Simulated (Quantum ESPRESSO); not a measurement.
Bi2Te2S under changes of volume

One of the cells (36.387 Å³/atom); the others are scaled copies at fixed shape and fractional positions:

```
Bi Te S
1.0
     4.44224    0.00000    0.00000
     0.00345    4.44520    0.00000
     1.92184    1.66324    9.21358
Bi Te S
2 2 1
Direct
  0.13589 0.11074 0.72468
  0.86411 0.88926 0.27532
  0.32278 0.33025 0.35214
  0.67722 0.66975 0.64786
  0.00000 0.00000 0.00000
```

The cell comes from a database or a generator and needn't be the stable form of this composition.

* Program: Quantum ESPRESSO 7.5
* Functional: LDA
* Potentials or basis: PseudoDojo 0.4.1 SR LDA standard
* Cutoff: 1088 eV
* Density cutoff: 4354 eV
* k mesh: 4 × 4 × 2
* Occupations: fermi-dirac, width 0.05 eV
* Spin: no spin polarisation

```tsv
volume (Å³/atom)	energy over the lowest point (meV/atom)	pressure (GPa)
34.204	0.00	-0.3
34.932	3.64	-1.3
35.660	11.62	-2.2
36.387	23.45	-3.0
37.115	38.71	-3.7
37.843	56.99	-4.3
38.571	?	?
```

What does the run at 38.571 Å³/atom give?

Energy over the lowest point 77.96 meV/atom; pressure -4.9 GPa.

Worked out: A Birch-Murnaghan fit of order 3 (a polynomial in V^(-2/3)) to the other rows has its minimum at 34.02 Å³/atom, just outside them, with B0 = V·E''(V) = 52 GPa and B' = 4.7 at fixed shape and positions, which overstates the stiffness. It gives 77.95 meV/atom at 38.571 Å³/atom, against the run's 77.96, and -dE/dV = -4.9 GPa, against -4.9.

Energies are extrapolated to zero smearing.

Caveats: some runs use coarse meshes.

Run times: 7 timed runs behind this (LDA single point; inputs of 5 atoms) took 42 to 55 s of wall time each (median 47 s), on 2 MPI ranks of AMD EPYC 9R45 (Zen 5). Launch command: `OMP_NUM_THREADS=1 mpirun -n 2 pw.x -nk 2 -in pw.in > pw.out`. The hosts were shared, so the times are rough.
